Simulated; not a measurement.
# ScF₃: quadrupole couplings from first principles

```yaml
crystal:
  lattice:
    - [4.01245, 0.00000, 0.00000]
    - [0.00000, 4.01245, 0.00000]
    - [0.00000, 0.00000, 4.01245]
  atoms:
    - { symbol: Sc, position: [0.00000, 0.00000, 0.00000] }
    - { symbol: F, position: [0.50000, 0.00000, 0.00000] }
    - { symbol: F, position: [0.00000, 0.50000, 0.00000] }
    - { symbol: F, position: [0.00000, 0.00000, 0.50000] }
```

Atoms are numbered in the order listed.

The cell is a measured one (Crystallography Open Database entry 4127282); the temperature and pressure of the measurement aren't taken into account, and nothing was relaxed.

All numbers are computed: DFT, PBE, all-electron PAW with datasets made for the crystal, scalar-relativistic; DFT, PBE, PAW with the program's default frozen-core files, scalar-relativistic.

For the crystal-made all-electron datasets (AE datasets): a Γ-centred 8×8×8 k mesh, Fermi–Dirac smearing of 0.01 eV, cutoff 400 eV (chosen by the program for this cell), no spin polarisation. PAW takes a cutoff of 420 eV at this cell. The runs share mesh, smearing and spin set-up.

Vzz is the principal value of largest size of the traceless field-gradient tensor, in 10²¹ V/m², and η = (Vxx − Vyy)/Vzz with |Vzz| ≥ |Vyy| ≥ |Vxx|.

| site | site symmetry | Vzz (η), AE datasets | Vzz (η), PAW |
| --- | --- | --- | --- |
| Sc1 | m-3m | 0 (under 0.004) | 0 (under 0.004) |
| F2 | 4/mm.m | 5.83 (η = 0.00) | 5.89 (η = 0.00) |

The Cartesian tensor at F2 from AE datasets, in 10²¹ V/m²:

```
 5.83  0.00  0.00
 0.00 -2.92  0.00
 0.00  0.00 -2.92
```

Run times: of two timed runs behind this (inputs of 4 atoms), the shorter needed 17 s of wall time and the longer 22 s, on one thread (processor not recorded). The program was a development build.
